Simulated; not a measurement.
# Calculated with an electronic-structure code: MoPt2, relaxation

input.yaml:

```yaml
crystal:
  lattice:
    - [0.0, 0.0, 3.953797]
    - [2.775232, 0.0, 0.0]
    - [1.387616, 4.159818, -1.976898]
  atoms:
    - { symbol: Mo, position: [0.0, 0.0, 0.0] }
    - { symbol: Pt, position: [0.353, 0.647, 0.706] }
    - { symbol: Pt, position: [0.647, 0.353, 0.294] }
  symmetry: { tolerance: 0.0003 }
kpoints:
  mp_grid: { grid: [7, 7, 7], shift: [0, 0, 0] }
magnetization:
  spin_polarized: false
scf:
  occupations: { method: fermi_dirac, width: 0.0964 }
  lower_state_search: "off"
hamiltonian:
  pseudopotentials: { kind: paw }
  xc: pbe
basis:
  ecutwfc: 420
  fft_grid_basis: typed
relax:
  max_steps: 40
output:
  forces: true
  stress: true
  eigenvalues: true
  bader: true
  populations: true
  elf: true
  write_potential: true
  volumetric_format: npy
  dos:
    e_range: [-12, 8]
    de: 0.05
    projected: { site_lists: { Mo: [Mo], Pt: [Pt] } }
  write_density: true
checkpoint:
  read: saved_state
```

Run with:

```bash
dft run input.yaml --threads 2 --pin off --max-ram 2560MiB --backend cpu --events-out ev --progress --plain --runs-dir out
```

Origin of the cell: a database entry, scaled a little.

The saved state is a converged single point of the same cell.

Steps:

```tsv
step	ΔF (meV/atom)	max force component (eV/Å)	SCF iterations	step was
1	0.0	4.557	6	accepted
2	-160.0	1.208	6	accepted
3	-183.1	0.250	6	accepted
4	-184.0	0.011	6	accepted
5	-184.0	0.011	6	accepted
6	-184.0	0.000	6	accepted
```

Step 1, with forces in eV/Å:

```xyz
3
Lattice="0.000 0.000 3.954 2.775 0.000 0.000 1.388 4.160 -1.977" Properties=species:S:1:pos:R:3:forces:R:3 pbc="T T T" step=1
Mo    0.000    0.000    0.000    0.000    0.000    0.000
Pt    2.775    2.937    0.000    0.000   -4.557    0.000
Pt    1.388    1.223    1.977    0.000    4.557    0.000
```

Step 2, with forces in eV/Å:

```xyz
3
Lattice="0.000 0.000 3.954 2.775 0.000 0.000 1.388 4.160 -1.977" Properties=species:S:1:pos:R:3:forces:R:3 pbc="T T T" step=2
Mo    0.000    0.000    0.000    0.000    0.000    0.000
Pt    2.775    2.742    0.000    0.000    1.208    0.000
Pt    1.388    1.418    1.977    0.000   -1.208    0.000
```

Step 3, with forces in eV/Å:

```xyz
3
Lattice="0.000 0.000 3.954 2.775 0.000 0.000 1.388 4.160 -1.977" Properties=species:S:1:pos:R:3:forces:R:3 pbc="T T T" step=3
Mo    0.000    0.000    0.000    0.000    0.000    0.000
Pt    2.775    2.810    0.000    0.000   -0.250    0.000
Pt    1.388    1.350    1.977    0.000    0.250    0.000
```

Step 6, with forces in eV/Å:

```xyz
3
Lattice="0.000 0.000 3.954 2.775 0.000 0.000 1.388 4.160 -1.977" Properties=species:S:1:pos:R:3:forces:R:3 pbc="T T T" step=6
Mo    0.000    0.000    0.000    0.000    0.000    0.000
Pt    2.775    2.799    0.000    0.000    0.000    0.000
Pt    1.388    1.360    1.977    0.000    0.000    0.000
```

```
Free energy lowered by  : 184.0 meV/atom
Final pressure          : 3.58 GPa
Relaxation steps listed : 6
```

Caveats: no moments, though an odd count or open d shells may carry them; no spin-orbit coupling, though heavy elements are present; the SCF threshold is looser than advised for a stress; the k mesh is coarse if the cell is a metal; the relaxation held the start's symmetry, so the end may be a saddle point.

The run took 26 s on 2 threads of Arm Neoverse V1 (shared host), peak memory 0.39 GiB, from a saved density.
